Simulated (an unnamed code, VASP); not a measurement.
# HCl: VASP beside the unnamed code

File INCAR:

```
  ALGO = Fast
  EDIFF = 1E-6
  ENCUT = 520
  GGA = PE
  ISIF = 2
  ISMEAR = 0
  LASPH = T
  LCHARG = F
  LREAL = F
  LWAVE = F
  NBANDS = 11
  NELM = 100
  PREC = Accurate
  SIGMA = 0.1
```

Contents of KPOINTS:

```
k-points
0
Gamma
  12 12 12
```

File POSCAR:

```
HCl
1.0
   -0.0090611250      2.6264122500      2.6348985000
    2.7568541250     -0.0531348750      2.6789722500
    2.6860897500      2.5997216250      0.0176295000
H Cl
1 1
Direct
    0.0073771689     -0.0242356164     -0.0248748858
    0.4926228311      0.5242356164      0.5248748858
```

Input for the unnamed code:

```yaml
crystal:
  lattice:
    - [-0.009061125, 2.62641225, 2.6348985]
    - [2.756854125, -0.053134875, 2.67897225]
    - [2.68608975, 2.599721625, 0.0176295]
  atoms:
    - { symbol: H, position: [0.0073771689, -0.0242356164, -0.0248748858] }
    - { symbol: Cl, position: [0.4926228311, 0.5242356164, 0.5248748858] }
basis:
  ecutwfc: 420
kpoints:
  mp_grid: { grid: [12, 12, 12] }
hamiltonian:
  xc: pbe
scf:
  occupations: { method: gaussian, width: 0.1 }
output:
  forces: true
  stress: true
  eigenvalues: true
```

Change from the starting cell: all atoms moved at random, cell strained at random.

Alike in both runs: task single point; functional PBE; k mesh 12 × 12 × 12; occupations gaussian, width 0.1 eV; no spin polarisation.

```csv
,VASP,unnamed code
version,VASP 6.6.1,unnamed code
potentials or method,"VASP PAW PBE potentials, release 64 (H, Cl)","scalar-relativistic, plane waves, PAW"
plane-wave cutoff (eV),520,420
valence electrons in the cell,8,8
```

|  | VASP | unnamed code | unnamed code less VASP |
| --- | --- | --- | --- |
| gap on the k mesh at the Fermi level (eV) | 0.27 | 0.27 | -0.001 |
| least direct gap on the mesh (eV) | 0.34 | 0.34 | -0.001 |
| pressure (GPa) | -9.4 | -9.3 | +0.08 |
| largest component of the traceless stress (GPa) | 1.33 | 1.33 | 0.000 |
| rms of the force components (eV/Å) | 0.553 | 0.553 | -0.0008 |

Atom by atom the forces differ by 0.001 eV/Å (rms over components). The functional is the same, so the differences come from potentials, cutoffs and numerics.

A k mesh can miss the band edges.

Run times:

|  | VASP | unnamed code |
| --- | --- | --- |
| wall time | not given | 87 s |
| run on | 1 core | 1 thread |
| processor | Intel Xeon 6975P-C (Granite Rapids) | not recorded |
| launch command | `mpirun -np 1 vasp_std > vasp.out` | `dft run input.yaml --threads 1 --pin off --max-ram 1331MiB --backend cpu --events-out ev --progress --plain --runs-dir out` |

Each run was timed once on a shared host, so it is rough. A run may also have computed things that aren't shown. The unnamed code was a development build. These times show the scale of the cost.
